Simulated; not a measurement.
# SnAs (Fm-3m): notebook, part 2 of 2

The steps go on from the part before.

## (9) Band structure, PBE+D4, non-collinear spin, ferromagnetic start, spin-orbit coupling

Input file input.yaml:

```yaml
crystal:
  lattice:
    - [0.0, 2.8405, 2.8405]
    - [2.8405, 0.0, 2.8405]
    - [2.8405, 2.8405, 0.0]
  atoms:
    - { symbol: Sn, position: [0.0, 0.0, 0.0], spin: 0.501, spin_axis: [0.707107, 0.707107, 0.0] }
    - { symbol: As, position: [0.5, 0.5, 0.5] }
kpoints:
  mp_grid: { grid: [6, 6, 6] }
  band_path:
    path:
      - [0.0, 0.0, 0.0]
      - [0.5, 0.0, 0.5]
      - [0.5, 0.25, 0.75]
      - [0.375, 0.375, 0.75]
      - [0.0, 0.0, 0.0]
      - [0.5, 0.5, 0.5]
      - [0.625, 0.25, 0.625]
      - [0.5, 0.25, 0.75]
    npoints: 10
scf:
  occupations: { method: methfessel_paxton, width: 0.1 }
hamiltonian:
  xc: pbe
  dispersion: d4
  pseudopotentials: { kind: all_electron, lapw: { basis_error: 0.001 } }
magnetization:
  noncollinear: true
  spin_orbit: true
output:
  forces: true
  stress: true
  eigenvalues: true
basis:
  ecutwfc: 90
```

Potentials or basis: all-electron LAPW, relativistic spinors.

Command:

```sh
dft run input.yaml --threads 1 --pin off --max-ram 2560MiB --backend cpu --events-out ev --progress --plain --runs-dir out
```

Output:

```text
Warning: RAYON_NUM_THREADS=1 ignored (pool sized by the plan → 1); use --threads N
LAPW: plane waves up to 4.860 Å⁻¹, error target 1.0e-3 eV per atom; Dirac's equation on spinors; the cutoff is typed (target and bands ask for 227.5 eV, largest radius times wave number 7.1, largest estimated error of a free atom 2.1e-1 eV); As in spheres of 1.371 Å, 23 of its electrons in bands; Sn in spheres of 1.469 Å, 22 of its electrons in bands (how accurate: hamiltonian.pseudopotentials.lapw.basis_error, Limitations)
Engine: dft, x86_64-unknown-linux-gnu
Pseudopotentials: kind: all_electron
Pseudopotential: Sn, LAPW, valence charge 22, lapw/all_electron/dirac/gaussian/Sn, Dirac's equation, gaussian nucleus
Pseudopotential: As, LAPW, valence charge 23, lapw/all_electron/dirac/gaussian/As, Dirac's equation, gaussian nucleus
Functional definition: PBE
  parameter kappa = 0.804
  parameter beta = 0.06672455060314922
  exchange = pbe_x(kappa = kappa, mu = beta*pi^2/3)
  correlation = pbe_c(beta = beta)
Crystal: 2 atoms, lattice volume = 45.837 Å³
Basis set: ecut = 90 eV, 89 PW (Γ), exchange–correlation at level 2
Bands: 54, of which v1, the nominal top of the filled ones, is band 45 counted from 1 (44 counted from 0)
Symmetry: 4 space group operations + 4 with time reversal
[... 40 lines left out ...]
Harris-Foulkes:  -229666.591200 eV  (|F-HF|=1.16e-10)
Internal energy: -229666.591311 eV  (E = F + TS)
E sigma→0 (E₀):  -229666.591228 eV
Entropy (-TS):   0.000111 eV (0.055 meV/atom)
Fermi energy:    13.247875 eV
Step filling:    the computed levels leave a gap of 0.0000 eV = 0.0 smearing widths at the electron count; against every level under it full and every level over it empty, smearing changes F+E_penalty+E_count by -0.547 meV and its σ→0 estimate by -0.575 meV
--- Per-component energies (eV) ---
  E_band       = -1925.894097
  E_kinetic    = 239951.541387
  E_xc         = -6783.427992
  E_electrostatic = -462833.777987  (all electrons and nuclei)
  E_disp       = -0.926719  (pairwise vdW)
  E_smearing   = 0.000111  (= −TS)
  E_closure    = 0.000000  (closes the sum)
  E_atoms      = -229657.321134  (free atoms, spherical and without spin; not in F)
  Σ components = -229666.591200   (vs F -229666.591200, Δ=0.00e0)
  Basis errors (estimates in eV, not in F): energy 1.0e-1 per atom: plane waves 1.0e-1 (7.7e-2 summed), levels above the bands 0.0e0, relativity 9.9e-8, radial functions 1.5e-5, core shells 9.5e-9; eigenvalues (radial functions only) 1.0e-6; not estimated: angular momenta, meshes, grids; target (lapw.basis_error) 1.0e-3, missed at the typed basis.ecutwfc; muffin-tin radii As 1.371 Å, Sn 1.469 Å
--- Forces (eV/Å), atoms counted from 1 ---
  atom   1  Sn    -0.00000000     0.00000000     0.00000000
  atom   2  As     0.00000000    -0.00000000     0.00000000
  max |Σ_I F_I| component: 1.29e-25 eV/Å
--- Stress (GPa, compression-positive) ---
        2.809274      -0.000000       0.000000
       -0.000000       2.809274       0.000000
        0.000000       0.000000       2.809281
  P = ⅓ Tr σ = 2.8093 GPa (28.093 kbar)
--- Band table (eV; the first three rows and the last of 46) ---
  k-point 0: bands = ["-171.6204", "-171.6204", "-118.4104", "-118.4104", "-115.9706", "-115.9706", "-113.3893", "-113.3893", "-113.3893", "-113.3893", "-77.0358", "-77.0358", "-69.4727", "-69.4727", "-69.4727", "-69.4727", "-22.4716", "-22.4716", "-22.4716", "-22.4716", "-21.7459", "-21.7459", "-21.7459", "-21.7459", "-21.7413", "-21.7413", "-8.6505", "-8.6505", "-8.6505", "-8.6505", "-7.6172", "-7.6172", "-7.6172", "-7.6172", "-7.6102", "-7.6102", "0.1437", "0.1437", "11.0189", "11.0189", "12.0635", "12.0635", "12.5132", "12.5132", "12.5132", "12.5132", "18.5789", "18.5789", "19.3570", "19.3570", "19.3570", "19.3570", "19.5243", "19.5243"]
  k-point 1: bands = ["-171.6204", "-171.6204", "-118.4104", "-118.4104", "-115.9706", "-115.9706", "-113.3892", "-113.3892", "-113.3892", "-113.3892", "-77.0357", "-77.0357", "-69.4727", "-69.4727", "-69.4726", "-69.4726", "-22.4702", "-22.4702", "-22.4688", "-22.4688", "-21.7446", "-21.7446", "-21.7433", "-21.7433", "-21.7385", "-21.7385", "-8.6481", "-8.6481", "-8.6473", "-8.6473", "-7.6168", "-7.6168", "-7.6148", "-7.6148", "-7.6037", "-7.6037", "0.4811", "0.4811", "8.9119", "8.9119", "12.2539", "12.2539", "12.5487", "12.5487", "13.7961", "13.7961", "17.2058", "17.2058", "17.7131", "17.7131", "17.8125", "17.8125", "19.6534", "19.6534"]
  k-point 2: bands = ["-171.6204", "-171.6204", "-118.4104", "-118.4104", "-115.9706", "-115.9706", "-113.3893", "-113.3893", "-113.3892", "-113.3892", "-77.0358", "-77.0358", "-69.4729", "-69.4729", "-69.4727", "-69.4727", "-22.4714", "-22.4714", "-22.4702", "-22.4702", "-21.7453", "-21.7453", "-21.7450", "-21.7450", "-21.7399", "-21.7399", "-8.6529", "-8.6529", "-8.6470", "-8.6470", "-7.6294", "-7.6294", "-7.6114", "-7.6114", "-7.6005", "-7.6005", "1.4230", "1.4230", "6.3558", "6.3558", "12.4932", "12.4932", "12.7324", "12.7324", "14.3733", "14.3733", "15.4977", "15.4977", "15.8798", "15.8798", "16.4981", "16.4981", "21.1248", "21.1248"]
  k-point 45: bands = ["-171.6204", "-171.6204", "-118.4104", "-118.4104", "-115.9706", "-115.9706", "-113.3893", "-113.3893", "-113.3892", "-113.3892", "-77.0359", "-77.0359", "-69.4730", "-69.4730", "-69.4728", "-69.4728", "-22.4716", "-22.4716", "-22.4707", "-22.4707", "-21.7464", "-21.7464", "-21.7452", "-21.7452", "-21.7398", "-21.7398", "-8.6575", "-8.6575", "-8.6450", "-8.6450", "-7.6418", "-7.6418", "-7.6166", "-7.6166", "-7.5837", "-7.5837", "2.8768", "2.8768", "7.5277", "7.5277", "8.0098", "8.0098", "9.9692", "9.9692", "10.2369", "10.2369", "16.1996", "16.1996", "20.9199", "20.9199", "21.4873", "21.4873", "22.7728", "22.7728"]
```

bands.tsv:

```text
[... 85 lines left out ...]
```

Run time: 2.4 min. Hardware: 1 thread of Intel Xeon Platinum 8488C (Sapphire Rapids), shared host; peak memory 0.6 GiB.

These settings aren't checked as converged (typed here: basis.ecutwfc = 90): the numbers below hold their error.

What came out:

| Quantity | Value |
| --- | --- |
| Free energy | -229666.5912 eV |
| Pressure | 2.8 GPa |
| Band gap along the path | none (metal or under the smearing width) |
| Net moment | 0.00 μB per cell |
| Absolute moment | 0.00 μB per cell |

Caveat: the k mesh is thin for a metal, which can move the energy by tens of meV per atom; pairwise dispersion overbinds metals, which lowers pressure and volume; the starting moments weren't kept.

## (10) Elastic constants, PBE+D4

Input file input.yaml:

```yaml
crystal:
  lattice: { a: 4.0170736239, b: 4.0170736239, c: 4.0170736239, alpha: 60.0, beta: 60.0, gamma: 60.0 }
  atoms:
    - { symbol: Sn, position: [0.0, 0.0, 0.0] }
    - { symbol: As, position: [0.5, 0.5, 0.5] }
kpoints:
  mp_grid: { grid: [6, 6, 6] }
scf:
  occupations: { method: fermi_dirac, width: 0.025 }
hamiltonian:
  xc: pbe
  dispersion: d4
  pseudopotentials:
    kind: all_electron
    lapw: { basis_error: 0.002, muffin_tin_radii: { As: 1.278, Sn: 1.278 } }
output:
  forces: true
  stress: true
elastic:
  mode: relaxed_ion
  stencil: two_point
```

Potentials or basis: all-electron LAPW, scalar-relativistic.

Command:

```sh
dft run input.yaml --threads 1 --pin off --max-ram 2560MiB --backend cpu --events-out ev --progress --plain --runs-dir out
```

Output:

```text
Warning: RAYON_NUM_THREADS=1 ignored (pool sized by the plan → 1); use --threads N
LAPW: plane waves up to 8.832 Å⁻¹, error target 2.0e-3 eV per atom; small_component_spin mean_spin; As in spheres of 1.278 Å, 23 of its electrons in bands, Dirac shells []; Sn in spheres of 1.278 Å, 22 of its electrons in bands, Dirac shells [] (how accurate: hamiltonian.pseudopotentials.lapw.basis_error, Limitations)
[... 9 set-up lines as earlier in the session ...]
Crystal: 2 atoms, lattice volume = 45.837 Å³
Basis set: ecut = 297.1721695894154 eV, 531 PW (Γ), exchange–correlation at level 2
Bands: 27, of which v1, the nominal top of the filled ones, is band 23 counted from 1 (22 counted from 0)
[... 1 set-up line as earlier in the session ...]
Space group: Fm-3m (ITA 225), of the structure as read, at distance tolerance 3.6e-5 Å
k-points: 16 of 216
[... 109 lines left out ...]
--- Elastic constants: 2 strain directions × 2 members + reference (group order 48) ---
  dense FFT box of the reference and of every strained cell: 24×24×24
  strains applied: 11, 22; error gains: componentwise 0.84 (the most a stress slope's error grows in a printed constant), spectral 1.61 (1 for all six strains in a standard setting)
  pairwise dispersion correction: d4 (s6 = 1.0, s8 = 0.95948085, s9 = 1.0, a1 = 0.38574991, a2_bohr = 4.80688534), with the weights of each atom's references fixed at the reference crystal's, and the forces and stress that the weights' published response gives there kept as a pressure on the atom's counted neighbours (hamiltonian.dispersion)
  C = ∂σ_k/∂η_j (tension-positive GPa; Voigt order 11 22 33 23 13 12):
       145.959     38.273     51.687    -18.970     -0.000     -0.000
        38.273    145.959     51.687     18.970     -0.000     -0.000
        51.687     51.687    132.545     -0.000     -0.000     -0.000
       -18.970     18.970      0.000     67.257      0.000      0.000
         0.000      0.000     -0.000     -0.000     67.257    -18.970
        -0.000      0.000      0.000      0.000    -18.970     53.843
  reference stress σ⁰ (GPa):     -1.393     -1.393     -1.393      0.000      0.000      0.000
  no Pulay correction (none for the plane-wave cutoff is built on LAPW): the batch's stresses and constants are at fixed plane waves
  C* (energy form; C + prestress term) asymmetry max|C*_kj − C*_jk| = 8.527e-14 GPa — a small one proves nothing (zero by symmetry where the batch's group is 432, −43m or m−3m); a large one is finite-difference/SCF noise where every solve meets its electron count
  moduli (Voigt/Reuss/Hill, GPa): K = 78.64/78.64/78.64   G = 56.53/50.51/53.52   E = 130.86   ν = 0.223
  mechanically stable: yes (min eigenvalue of sym C = 40.43 GPa)
  where every solve meets its electron count the energy-path curvature estimates C_jj along a normal strain and C_jj − ¼(σ⁰_aa + σ⁰_bb) along a shear (ab), closely only under elastic.basis: deformed
  strain η (Voigt 11):  stress-route row diagonal C_11 = 145.98 GPa, energy-path curvature d²(F+E_count)/dδ²/Ω₀ = 145.92 GPa
         δ    σ_11 (GPa)             F (eV)   n_scf  n_hpsi   n_pw
    -2.000e-3      -1.6860     -229614.3223171       8   38864    544   relax 0 steps, max|allowed force component| 3.80e-30 eV/Å
     2.000e-3      -1.1021     -229614.3239120       8   38821    544   relax 0 steps, max|allowed force component| 1.58e-30 eV/Å
  strain η (Voigt 22):  stress-route row diagonal C_22 = 145.93 GPa, energy-path curvature d²(F+E_count)/dδ²/Ω₀ = 145.89 GPa
         δ    σ_22 (GPa)             F (eV)   n_scf  n_hpsi   n_pw
    -2.000e-3      -1.6856     -229614.3223172       8   57485    544   relax 0 steps, max|allowed force component| 7.89e-31 eV/Å
     2.000e-3      -1.1019     -229614.3239120       8   57489    544   relax 0 steps, max|allowed force component| 0.00e0 eV/Å
```

elastic.tsv:

```text
# convention: tension-positive GPa; Voigt order 11 22 33 23 13 12; engineering shear strains; stresses and constants hold the Pulay correction, whose part of sigma0, of c and of each member's stress the lines and columns named pulay_correction_..._gpa give (of c_energy it is that of c and, on the columns of strains 1 to 3, that of sigma0; of a layer's constants it is that of c in the plane, times a tenth of its plane spacing in ang); where a line pulay_correction_withheld stands none holds it
[... 17 lines left out ...]
6	-2.4939404913e-16	7.4348007654e-15	7.8058784394e-15	8.6767387589e-15	-1.8970289692e1	5.3843183441e1	-8.4371127342e-17	7.5998236872e-15	7.9709013612e-15	8.6767387589e-15	-1.8970289692e1	5.3843183441e1	nan	nan	nan	nan	nan	nan
```

It took 66 s on 1 thread of Intel Xeon Platinum 8488C (Sapphire Rapids), shared host; peak memory 0.47 GiB.

What came out:

- Free energy: -229614.3232 eV
- Pressure: 1.4 GPa
- Band gap on the k mesh: none (metal or under the smearing width)
- Voigt bulk modulus: 79 GPa

Elastic tensor in Voigt notation (GPa, in the Cartesian axes of the cell as first typed):
```
146  38  52 -19   0   0
 38 146  52  19   0   0
 52  52 133   0   0   0
-19  19   0  67   0   0
  0   0   0   0  67 -19
  0   0   0   0 -19  54
```

Caveat: the k mesh is thin for a metal, which can move the energy by tens of meV per atom; elastic constants of metals need much finer meshes, so these are rough; pairwise dispersion overbinds metals, which lowers pressure and volume.
